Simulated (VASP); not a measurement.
SnS2 (Berndtite-2T): relaxation of cell and atoms with optPBE-vdW

Crystal: SnS2 (Berndtite-2T).

```
Sn S
1.0
     3.63900    0.00000    0.00000
    -1.81950    3.15147    0.00000
     0.00000    0.00000    5.86800
Sn S
1 2
Direct
  0.00000 0.00000 0.00000
  0.66667 0.33333 0.75000
  0.33333 0.66667 0.25000
```

```
Program                : VASP 6.6.1
Task                   : relaxation of cell and atoms
Functional             : optPBE-vdW
Potentials or basis    : VASP PAW PBE potentials, release 64 (Sn_d, S)
Cutoff                 : 600 eV
k mesh                 : 8 × 8 × 5
Occupations            : fermi-dirac, width 0.05 eV
Spin                   : no spin polarisation
Further INCAR settings : ALGO = Normal; EDIFF = 1e-06; IBRION = 2; EDIFFG = -0.01; NSW = 60; ISIF = 3
```

| Quantity | Value |
| --- | --- |
| Relaxed volume | 24.22 Å³/atom |
| Relaxed cell | a = 3.722 Å, b = 3.722 Å, c = 6.056 Å, α = 90.00°, β = 90.00°, γ = 120.00° |
| Space group after relaxing (to 0.05 Å) | P-3m1 (No. 164) |
| Energy gained by relaxing | 22.6 meV/atom |
| Ionic steps | 15 |
| Pressure after relaxing | 0.0 GPa |
| Largest force after relaxing | 0.004 eV/Å |
| Band gap on the k mesh | 1.36 eV, indirect (least direct gap 1.63 eV) |

Forces on the atoms (eV/Å):
```
Sn   0.000  0.000  0.000
S    0.000  0.000  0.004
S    0.000  0.000 -0.004
```

Step by step:
```tsv
step	energy change (eV)	largest force (eV/Å)	pressure (GPa)	volume (Å³)
1	0.0000	0.4540	5.13	67.30
2	-0.0210	0.5726	-3.20	74.54
3	-0.0629	0.1525	0.09	71.11
4	-0.0629	0.1418	0.20	71.03
5	-0.0651	0.0786	0.15	71.28
6	-0.0657	0.0177	0.11	71.52
7	-0.0657	0.0265	0.12	71.49
8	-0.0661	0.0386	-0.03	71.73
9	-0.0665	0.0609	-0.26	72.16
10	-0.0668	0.0519	-0.22	72.17
11	-0.0674	0.0267	-0.08	72.22
12	-0.0677	0.0247	0.24	72.30
13	-0.0677	0.0096	0.17	72.28
14	-0.0678	0.0039	0.11	72.44
15	-0.0679	0.0044	0.03	72.66
```

Final structure:
```
Sn S
1.0
     3.72225    0.00000    0.00000
    -1.86113    3.22357    0.00000
     0.00000    0.00000    6.05557
Sn S
1 2
Direct
  0.00000 0.00000 0.00000
  0.66667 0.33333 0.75432
  0.33333 0.66667 0.24568
```

Levels at points of the mesh, in eV from the valence-band top:
```
           k point  band 9  band 10  band 11  band 12  band 13  band 14  band 15  band 16  band 17
(0.00, 0.00, 0.00)   -0.57    -0.57    -0.30    -0.30     0.00     1.63     3.70     5.33     5.33
(0.50, 0.00, 0.00)   -4.00    -2.40    -2.31    -0.82    -0.25     1.60     4.52     6.09     6.21
```

Run time: 17 min on 1 thread of Intel(R) Xeon(R) Platinum 8259CL CPU @ 2.50GHz (Skylake/Cascade Lake), on a shared host, peak memory 0.48 GiB.

Caveat: the PAW data sets were made with another functional, which shifts forces and pressure a little; spin-orbit coupling is left out, which moves the levels of the heavy elements; an odd mesh through Γ misses points on the zone boundary, where band edges often lie. Zero-point motion and thermal expansion aren't in these numbers.
